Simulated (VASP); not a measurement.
# BaZrO3 (Pm-3m) in VASP: notebook

The runs below take BaZrO3 through single point, with r2SCAN.

All numbers are computed with VASP 6.6.1; they aren't measurements. Logs are shortened: lines on timing, memory, paths and dates and some standing lists are left out, and cuts for length are marked.

### Step 1. Starting point

It takes space group Pm-3m (No. 221, cubic). Conventional cell: a = 4.191 Å, b = 4.191 Å, c = 4.191 Å, α = 90.00°, β = 90.00°, γ = 90.00°. Ba (site symmetry m-3m) has 12 O at 2.96 Å as nearest neighbours. Zr (site symmetry m-3m) is surrounded by 6 O at 2.10 Å. O (site symmetry 4/mmm) has 2 Zr at 2.10 Å as nearest neighbours.

### Step 2. Single point, r2SCAN

File INCAR:

```
SYSTEM = BaZrO3
PREC = Accurate
ENCUT = 900
EDIFF = 1E-8
ISMEAR = 0
SIGMA = 0.05
LREAL = .False.
LASPH = .True.
NELM = 100
ALGO = Normal
ISIF = 2
LWAVE = .False.
LCHARG = .False.
METAGGA = R2SCAN
LMIXTAU = .True.
NBANDS = 28
ADDGRID = .False.
```

File KPOINTS:

```
regular mesh
0
Gamma
  9 9 9
  0 0 0
```

File POSCAR:

```
BaZrO3
1.0
    4.1913400000      0.0000000000      0.0000000000
    0.0000000000      4.1913400000      0.0000000000
    0.0000000000      0.0000000000      4.1913400000
Ba Zr O
1 1 3
Direct
    0.0000000000      0.0000000000      0.0000000000
    0.5000000000      0.5000000000      0.5000000000
    0.5000000000      0.5000000000      0.0000000000
    0.5000000000      0.0000000000      0.5000000000
    0.0000000000      0.5000000000      0.5000000000
```

Potentials or basis: VASP PAW PBE potentials, release 64 (Ba_sv, Zr_sv, O).

Launch:

```bash
$ cat potpaw_PBE.64/Ba_sv/POTCAR potpaw_PBE.64/Zr_sv/POTCAR potpaw_PBE.64/O/POTCAR > POTCAR
$ mpirun -np 1 vasp_std > vasp.out
```

OUTCAR:

```text
SYSTEM = BaZrO3
   PREC = Accurate
   ENCUT = 900
   EDIFF = 1E-8
   ISMEAR = 0
   LREAL = .False.
   LASPH = .True.
   NELM = 100
   ISIF = 2
   METAGGA = R2SCAN

 ion  position               nearest neighbor table
   1  0.000  0.000  0.000-   3 2.96   4 2.96   5 2.96   4 2.96   5 2.96   3 2.96   5 2.96   5 2.96
                             3 2.96   4 2.96   4 2.96   3 2.96   2 3.63   2 3.63   2 3.63   2 3.63
   2  0.500  0.500  0.500-   3 2.10   4 2.10   5 2.10   3 2.10   4 2.10   5 2.10   1 3.63   1 3.63
                             1 3.63   1 3.63   1 3.63   1 3.63   1 3.63   1 3.63
   3  0.500  0.500  0.000-   2 2.10   2 2.10   1 2.96   1 2.96   1 2.96   1 2.96
   4  0.500  0.000  0.500-   2 2.10   2 2.10   1 2.96   1 2.96   1 2.96   1 2.96
   5  0.000  0.500  0.500-   2 2.10   2 2.10   1 2.96   1 2.96   1 2.96   1 2.96

  LATTYP: Found a simple cubic cell.
 ALAT       =     4.1913400000

  Lattice vectors:

 A1 = (   4.1913400000,   0.0000000000,   0.0000000000)
 A2 = (   0.0000000000,   4.1913400000,   0.0000000000)
 A3 = (   0.0000000000,   0.0000000000,   4.1913400000)

Analysis of symmetry for initial positions (statically):
=====================================================================
 Subroutine PRICEL returns:
 Original cell was already a primitive cell.

 Routine SETGRP: Setting up the symmetry group for a
 simple cubic supercell.

 Subroutine GETGRP returns: Found 48 space group operations
 (whereof 48 operations were pure point group operations)
 out of a pool of 48 trial point group operations.

The static configuration has the point symmetry O_h .

Analysis of symmetry for dynamics (positions and initial velocities):
=====================================================================
 Subroutine PRICEL returns:
 Original cell was already a primitive cell.

 Routine SETGRP: Setting up the symmetry group for a
 simple cubic supercell.

 Subroutine GETGRP returns: Found 48 space group operations
 (whereof 48 operations were pure point group operations)
 out of a pool of 48 trial point group operations.

The dynamic configuration has the point symmetry O_h .

 Subroutine INISYM returns: Found 48 space group operations
 (whereof 48 operations are pure point group operations),
 and found     1 'primitive' translations

----------------------------------------------------------------------------------------

                                     Primitive cell

  volume of cell :      73.6307

  direct lattice vectors                    reciprocal lattice vectors
     4.191340000  0.000000000  0.000000000     0.238587182  0.000000000  0.000000000
     0.000000000  4.191340000  0.000000000     0.000000000  0.238587182  0.000000000
     0.000000000  0.000000000  4.191340000     0.000000000  0.000000000  0.238587182

  length of vectors
     4.191340000  4.191340000  4.191340000     0.238587182  0.238587182  0.238587182

  position of ions in fractional coordinates (direct lattice)
     0.000000000  0.000000000  0.000000000
     0.500000000  0.500000000  0.500000000
     0.500000000  0.500000000  0.000000000
     0.500000000  0.000000000  0.500000000
     0.000000000  0.500000000  0.500000000

  ion indices of the primitive-cell ions
   primitive index   ion index
                 1           1
                 2           2
                 3           3
                 4           4
                 5           5

----------------------------------------------------------------------------------------

 KPOINTS: regular mesh

Automatic generation of k-mesh.
 Grid dimensions read from file:
 generate k-points for:    9    9    9

 Generating k-lattice:

  Cartesian coordinates                     Fractional coordinates (reciprocal lattice)
     0.026509687  0.000000000  0.000000000     0.111111111  0.000000000  0.000000000
     0.000000000  0.026509687  0.000000000     0.000000000  0.111111111  0.000000000
     0.000000000  0.000000000  0.026509687     0.000000000  0.000000000  0.111111111

  Length of vectors
     0.026509687  0.026509687  0.026509687

  Shift w.r.t. Gamma in fractional coordinates (k-lattice)
     0.000000000  0.000000000  0.000000000

 Subroutine IBZKPT returns following result:
 ===========================================

 Found     35 irreducible k-points:

 Following reciprocal coordinates:
            Coordinates               Weight
  0.000000  0.000000  0.000000      1.000000
  0.111111  0.000000  0.000000      6.000000
  0.222222  0.000000  0.000000      6.000000
  0.333333  0.000000  0.000000      6.000000
  0.444444  0.000000  0.000000      6.000000
  0.111111  0.111111  0.000000     12.000000
[... 16 lines left out ...]
  0.333333  0.333333  0.111111     24.000000
  0.444444  0.333333  0.111111     48.000000
 [... further k-points ...]
   k-points           NKPTS =     35   k-points in BZ     NKDIM =     35   number of bands    NBANDS=     28
   number of dos      NEDOS =    301   number of ions     NIONS =      5
   total plane-waves  NPLWV =  74088
   dimension x,y,z NGX =    42 NGY =   42 NGZ =   42
   dimension x,y,z NGXF=    84 NGYF=   84 NGZF=   84
   ions per type =               1   1   3
   NGX,Y,Z   is equivalent  to a cutoff of  16.66, 16.66, 16.66 a.u.
   NGXF,Y,Z  is equivalent  to a cutoff of  33.32, 33.32, 33.32 a.u.
 SYSTEM =  BaZrO3
   PREC   = accura    normal or accurate (medium, high low for compatibility)
   ISTART =      0    job   : 0-new  1-cont  2-samecut
   ICHARG =      2    charge: 1-file 2-atom 10-const
   ISPIN  =      1    spin polarized calculation?
   LNONCOLLINEAR =      F non collinear calculations
   LSORBIT =      F    spin-orbit coupling
   LASPH  =      T    aspherical Exc in radial PAW
   ENCUT  =  900.0 eV  66.15 Ry    8.13 a.u.  10.25 10.25 10.25*2*pi/ulx,y,z
   NELM   =    100;   NELMIN=  2; NELMDL= -5     # of ELM steps
   EDIFF  = 0.1E-07   stopping-criterion for ELM
   LREAL  =      F    real-space projection
   EDIFFG = 0.1E-06   stopping-criterion for IOM
   NSW    =      0    number of steps for IOM
   IBRION =     -1    ionic relax: 0-MD 1-quasi-New 2-CG
   NFREE  =      0    steps in history (QN), initial steepest desc. (CG)
   ISIF   =      2    stress and relaxation
   ISYM   =      2    0-nonsym 1-usesym 2-fastsym
   POTIM  = 0.5000    time-step for ionic-motion
   TEBEG  =    0.0;   TEEND  =   0.0 temperature during run
   PSTRESS=    0.0 pullay stress
   NELECT =      40.0000    total number of electrons
   NUPDOWN=      -1.0000    fix difference up-down
   EMIN   =  10.00;   EMAX   =-10.00  energy-range for DOS
   EFERMI =   0.00;   METHOD = LEGACY
   ISMEAR =     0;   SIGMA  =   0.05  broadening in eV -4-tet -1-fermi 0-gaus
   EFERMI_NEDOS =   21; number of points for ismear=-14 and -15
   IALGO  =     38    algorithm
   IMIX   =      4    mixing-type and parameters
     AMIX     =   0.40;   BMIX     =  1.00
     AMIX_MAG =   1.60;   BMIX_MAG =  1.00
  volume/ion in A,a.u.               =      14.73        99.38
  Fermi-wavevector in a.u.,A,eV,Ry     =   1.335802  2.524299 24.277770  1.784366
  Thomas-Fermi vector in A             =   2.464478
   LORBIT       =      0    0 simple, 1 ext, 2 COOP (PROOUT), +10 PAW based schemes
   METAGGA = R2SCAN    functional components
   LHFCALC =     F    Hartree Fock is set to
   AEXX    =    0.0000 exact exchange contribution
   IVDW    =     0    specifies the selected vdW correction
   LEPSILON=     F    determine dielectric tensor
   LRPA    =     F    only Hartree local field effects (RPA)
 non-spin polarized calculation
 Gauss-broadening in eV      SIGMA  =   0.05
  energy-cutoff  :      900.00
  volume of cell :       73.63
 maximum number of plane-waves:      4553
 NGX is ok and might be reduce to    42
   NGX = 21   NGY = 21   NGZ = 21

 number of electron      40.0000003 magnetization

 Free energy of the ion-electron system (eV)
  ---------------------------------------------------
  ext. energy  EPLUGINS =         0.00000000
  ---------------------------------------------------
  free energy    TOTEN  =       -85.11702788 eV

  energy without entropy =      -85.11702788  energy(sigma->0) =      -85.11702788

 E-fermi :   3.6884     XC(G=0): -11.3894

 val. band max:        3.4456851480   @ k =   0.4444   0.4444   0.4444
 cond. band min:       7.1875401980   @ k =   0.0000   0.0000   0.0000
 fundamental gap:      3.7418550500
 Fermi energy:         3.6884068606

 k-point     1 :       0.0000    0.0000    0.0000
  band No.  band energies     occupation
      1     -45.0276      2.00000
      2     -22.5146      2.00000
      3     -22.4707      2.00000
      4     -22.4707      2.00000
      5     -22.4707      2.00000
      6     -13.8582      2.00000
[... 20 lines left out ...]
     27      11.4599      0.00000
     28      11.4599      0.00000

 k-point     2 :       0.1111    0.0000    0.0000
  band No.  band energies     occupation
      1     -45.0272      2.00000
      2     -22.5903      2.00000
      3     -22.4699      2.00000
      4     -22.4699      2.00000
      5     -22.4223      2.00000
      6     -13.8508      2.00000
[... 20 lines left out ...]
     27      11.4608      0.00000
     28      11.8744      0.00000

 k-point     3 :       0.2222    0.0000    0.0000
  band No.  band energies     occupation
      1     -45.0260      2.00000
      2     -22.7036      2.00000
      3     -22.4678      2.00000
      4     -22.4678      2.00000
      5     -22.3757      2.00000
      6     -13.8948      2.00000
[... 20 lines left out ...]
     27      11.4618      0.00000
     28      12.1113      0.00000

 k-point     4 :       0.3333    0.0000    0.0000
  band No.  band energies     occupation
      1     -45.0248      2.00000
      2     -22.8093      2.00000
      3     -22.4654      2.00000
      4     -22.4654      2.00000
      5     -22.3422      2.00000
      6     -13.9677      2.00000
[... 20 lines left out ...]
     27      11.7244      0.00000
     28      12.1372      0.00000

 k-point     5 :       0.4444    0.0000    0.0000
  band No.  band energies     occupation
      1     -45.0239      2.00000
      2     -22.8727      2.00000
      3     -22.4639      2.00000
      4     -22.4639      2.00000
      5     -22.3239      2.00000
      6     -14.0178      2.00000
[... 20 lines left out ...]
     27      11.4703      0.00000
     28      12.7055      0.00000

 k-point     6 :       0.1111    0.1111    0.0000
  band No.  band energies     occupation
      1     -45.0267      2.00000
      2     -22.6140      2.00000
      3     -22.5052      2.00000
      4     -22.4691      2.00000
      5     -22.3903      2.00000
      6     -13.8265      2.00000
[... 463 lines left out ...]
      5     -22.3481      2.00000
      6     -13.7082      2.00000
[... 20 lines left out ...]
     27      12.2064      0.00000
     28      12.7554      0.00000

 k-point    22 :       0.4444    0.2222    0.1111
  band No.  band energies     occupation
      1     -45.0219      2.00000
      2     -22.8173      2.00000
      3     -22.5883      2.00000
      4     -22.4973      2.00000
      5     -22.3566      2.00000
      6     -13.7246      2.00000
[... 20 lines left out ...]
     27      12.2660      0.00000
     28      12.5706      0.00000

 k-point    23 :       0.3333    0.3333    0.1111
  band No.  band energies     occupation
      1     -45.0215      2.00000
      2     -22.7433      2.00000
      3     -22.6830      2.00000
      4     -22.4983      2.00000
      5     -22.3664      2.00000
      6     -13.6613      2.00000
[... 20 lines left out ...]
     27      12.1931      0.00000
     28      12.9760      0.00000

 k-point    24 :       0.4444    0.3333    0.1111
  band No.  band energies     occupation
      1     -45.0207      2.00000
      2     -22.7776      2.00000
      3     -22.6844      2.00000
      4     -22.4947      2.00000
      5     -22.3832      2.00000
      6     -13.6470      2.00000
[... 20 lines left out ...]
     27      12.5335      0.00000
     28      12.9870      0.00000

 [... further k-points ...]
[... 5 lines left out ...]
  --------------------------------------------------------------------------------------
  -------------------------------------------------------------------------------------
  Total        1.2937356      1.2937356      1.2937356      0.0000000     -0.0000000      0.0000000
  in kB       28.1512345     28.1512345     28.1512345      0.0000000     -0.0000000      0.0000000
  external PRESSURE =      28.1512345 kB  Pullay stress =       0.0000000 kB

 VOLUME and BASIS-vectors are now :
 -----------------------------------------------------------------------------
  energy-cutoff  :      900.00
  volume of cell :       73.63
      direct lattice vectors                 reciprocal lattice vectors
     4.191340000  0.000000000  0.000000000     0.238587182  0.000000000  0.000000000
     0.000000000  4.191340000  0.000000000     0.000000000  0.238587182  0.000000000
     0.000000000  0.000000000  4.191340000     0.000000000  0.000000000  0.238587182

 POSITION                                       TOTAL-FORCE (eV/Angst)
 -----------------------------------------------------------------------------------
      0.00000      0.00000      0.00000         0.000000      0.000000      0.000000
      2.09567      2.09567      2.09567         0.000000      0.000000      0.000000
      2.09567      2.09567      0.00000         0.000000      0.000000      0.000000
      2.09567      0.00000      2.09567         0.000000      0.000000      0.000000
      0.00000      2.09567      2.09567         0.000000      0.000000      0.000000
 -----------------------------------------------------------------------------------
    total drift:                                0.000000     -0.000000     -0.000000

  FREE ENERGIE OF THE ION-ELECTRON SYSTEM (eV)
  ---------------------------------------------------
  free  energy   TOTEN  =       -85.1170278824 eV

  energy  without entropy=      -85.1170278824  energy(sigma->0) =      -85.11702788
```

It took 9.6 min on 1 thread of Intel Xeon Platinum 8488C (Sapphire Rapids), shared host; peak memory 0.39 GiB.

Results:

```yaml
Free_energy: -85.1170 eV
Pressure: 2.8 GPa
Band_gap_on_the_k_mesh: 3.74 eV, indirect (least direct gap 3.95 eV)
```

Levels at points of the mesh, in eV from the valence-band top:
```tsv
k point	band 18	band 19	band 20	band 21	band 22	band 23
(0.00, 0.00, 0.00)	-0.21	-0.21	-0.21	3.74	3.74	3.74
```

Caveat: the PAW data sets were made with another functional, which shifts forces and pressure a little; spin-orbit coupling is left out, which moves the levels of the heavy elements; an odd mesh through Γ misses points on the zone boundary, where band edges often lie.

### Step 3. Single point, r2SCAN

INCAR, as its differences from that of step 2:

```diff
@@ -2,4 +2,4 @@
 PREC = Accurate
-ENCUT = 900
-EDIFF = 1E-8
+ENCUT = 500
+EDIFF = 1E-7
 ISMEAR = 0
```

File KPOINTS:

```
regular mesh
0
Gamma
  7 7 7
  0 0 0
```

POSCAR is that of step 2.

Potentials or basis: VASP PAW PBE potentials, release 64 (Ba_sv, Zr_sv, O).

Launch:

```bash
$ cat potpaw_PBE.64/Ba_sv/POTCAR potpaw_PBE.64/Zr_sv/POTCAR potpaw_PBE.64/O/POTCAR > POTCAR
$ mpirun -np 1 vasp_std > vasp.out
```

Run time: 1.8 min. Hardware: 1 thread of Intel Xeon Platinum 8488C (Sapphire Rapids), shared host; peak memory 0.21 GiB.

These settings aren't checked as converged: the numbers below hold their error.

What came out:

* Free energy: -85.0970 eV
* Pressure: 2.7 GPa
* Band gap on the k mesh: 3.76 eV, indirect (least direct gap 3.95 eV)

Caveat: the PAW data sets were made with another functional, which shifts forces and pressure a little; spin-orbit coupling is left out, which moves the levels of the heavy elements; an odd mesh through Γ misses points on the zone boundary, where band edges often lie.

### Step 4. Single point, r2SCAN

INCAR is that of step 3.

KPOINTS is that of step 3.

File POSCAR:

```
BaZrO3
1.0
    4.1913400000      0.0000000000      0.0000000000
    0.0000000000      4.1913400000      0.0000000000
    0.0000000000      0.0000000000      4.1913400000
Ba Zr O
1 1 3
Direct
   -0.0007920000      0.0248710000     -0.0252460000
    0.4709400000      0.5016260000      0.4981420000
    0.5035280000      0.5053810000     -0.0239840000
    0.4844250000      0.0070800000      0.4947410000
   -0.0182960000      0.4979550000      0.4973620000
```

Launch:

```bash
$ cat potpaw_PBE.64/Ba_sv/POTCAR potpaw_PBE.64/Zr_sv/POTCAR potpaw_PBE.64/O/POTCAR > POTCAR
$ mpirun -np 1 vasp_std > vasp.out
```

Wall time 13 min (1 thread of Intel Xeon Platinum 8488C (Sapphire Rapids), shared host); peak memory 0.43 GiB.

The run converged, but some of its settings lie outside the range that counts as converged, so its numbers aren't taken as properties of the crystal.

What came out:

```
Free energy            : -84.9610 eV
Pressure               : 3.7 GPa
Largest force          : 1.253 eV/Å
Band gap on the k mesh : 3.80 eV, indirect (least direct gap 4.01 eV)
```

Caveat: the PAW data sets were made with another functional, which shifts forces and pressure a little; spin-orbit coupling is left out, which moves the levels of the heavy elements; an odd mesh through Γ misses points on the zone boundary, where band edges often lie.

### Step 5. Single point, r2SCAN

INCAR is that of step 4.

File KPOINTS:

```
regular mesh
0
Gamma
  8 8 8
  0 0 0
```

File POSCAR:

```
BaZrO3
1.0
    4.1913400000      0.0000000000      0.0000000000
    0.0000000000      4.1913400000      0.0000000000
    0.0000000000      0.0000000000      4.1913400000
Ba Zr O
1 1 3
Direct
    0.0000000000      0.0000000000      0.0000000000
    0.5000000000      0.5000000000      0.5000000000
    0.5000000000      0.5000000000      0.0000000000
    0.5000000000      0.0000000000      0.5000000000
    0.0000000000      0.5000000000      0.5000000000
```

Launch:

```bash
$ cat potpaw_PBE.64/Ba_sv/POTCAR potpaw_PBE.64/Zr_sv/POTCAR potpaw_PBE.64/O/POTCAR > POTCAR
$ mpirun -np 1 vasp_std > vasp.out
```

It took 2.7 min on 1 thread of Intel Xeon Platinum 8488C (Sapphire Rapids), shared host; peak memory 0.23 GiB.

The run converged, but some of its settings lie outside the range that counts as converged, so its numbers aren't taken as properties of the crystal.

Results:

```yaml
Free_energy: -85.0971 eV
Pressure: 2.7 GPa
Band_gap_on_the_k_mesh: 3.70 eV, indirect (least direct gap 3.95 eV)
```

Caveat: the PAW data sets were made with another functional, which shifts forces and pressure a little; spin-orbit coupling is left out, which moves the levels of the heavy elements.

### Step 6. The reference run

An earlier run on the cell as given: functional PBEsol; potentials or basis VASP PAW PBE potentials, release 64 (Ba_sv, Zr_sv, O); cutoff 520 eV; k mesh 6 × 6 × 6; occupations fermi-dirac, width 0.05 eV; no spin polarisation.

* Pressure: -0.1 GPa
* Band gap on the k mesh: 3.11 eV, indirect (least direct gap 3.33 eV)
